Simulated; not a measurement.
The calculation used an electronic-structure code, DFT PBE, scalar-relativistic, plane waves, PAW. All cells share a 420 eV cutoff and Γ-centred k meshes spaced at most about 0.3 Å⁻¹ (about 0.25 or finer for metals, 2π included). No spin polarisation in the final relaxations.

All energies are static (0 K, no zero-point motion). Lower structures may exist.

Question: Order these relaxed structures of Nb3AlC2 by energy, lowest first, with the energy over the lowest of them.
1.

```
Al Nb C
1.0
     4.00726    0.00000    0.00000
     0.00000    4.00726    0.00000
     0.00000    0.00000    5.56013
Al Nb C
1 3 2
Direct
  0.50000 0.50000 0.48714
  0.50000 0.50000 0.99988
  0.00000 0.00000 0.24509
  0.00000 0.00000 0.75918
  0.50000 0.00000 0.94550
  0.00000 0.50000 0.94550
```

2.

```
Al Nb C
1.0
    -2.10933    2.10933    4.92924
     2.10933   -2.10933    4.92924
     2.10933    2.10933   -4.92924
Al Nb C
1 3 2
Cartesian
  0.0000 0.0000 0.0000
  0.0000 2.1093 2.4646
  2.1093 0.0000 2.4646
  0.0000 0.0000 4.9292
  0.0000 0.0000 2.7738
  0.0000 0.0000 7.0846
```

3.

```
Al Nb C
1.0
     3.12387    0.00000    0.00000
    -1.56194    2.70535    0.00000
     0.00000    0.00000   19.20581
Al Nb C
2 6 4
Direct
  0.00000 0.00000 0.75000
  0.00000 0.00000 0.25000
  0.66667 0.33333 0.36702
  0.33333 0.66667 0.86702
  0.33333 0.66667 0.63298
  0.66667 0.33333 0.13298
  0.00000 0.00000 0.50000
  0.00000 0.00000 0.00000
  0.33333 0.66667 0.43098
  0.66667 0.33333 0.93098
  0.33333 0.66667 0.06902
  0.66667 0.33333 0.56902
```

Answer: 3 (0 meV/atom), 2 (370 meV/atom), 1 (755 meV/atom). Forms: 3 MAX phase (312) type, P6_3/mmc; 2 I4/mmm; 1 P4mm. Counting C atoms around Al and Nb (those within 1.25 times the shortest such distance or 1.15 times the sum of covalent radii, 1.27 where that leaves under three; a plus sign parts nearer from farther groups; the shortest distance is added where it exceeds 1.18 times the sum of covalent radii; a slash parts the counts of unlike sites): cell 3 has Nb 3/6, Al 6 from 3.9 Å; cell 2 has Nb 2/4, Al 2 from 2.8 Å; cell 1 has Nb 4, Al 4+4 from 3.2 Å.

The P6_3/mmc cell at 13.5 Å³/atom was relaxed from a Materials Project cell. With atoms moved at random, P6_3/mmc came back. Other cells relaxed within their symmetry can be saddle points. Some candidate types were left out of the draw beforehand, so a known form may be missing.

Time and hardware: 3 of the runs behind this (PBE cell relaxation; inputs of 6 to 12 atoms) needed 2.7 to 4.4 min of wall time each, on one thread of Intel Xeon at 2.7 GHz. Launch command: `dft run input.yaml --threads 1 --pin off --max-ram 2560MiB --backend cpu --events-out ev --progress --plain --runs-dir out`. The hosts were shared, so the times are rough. The program was a development build.
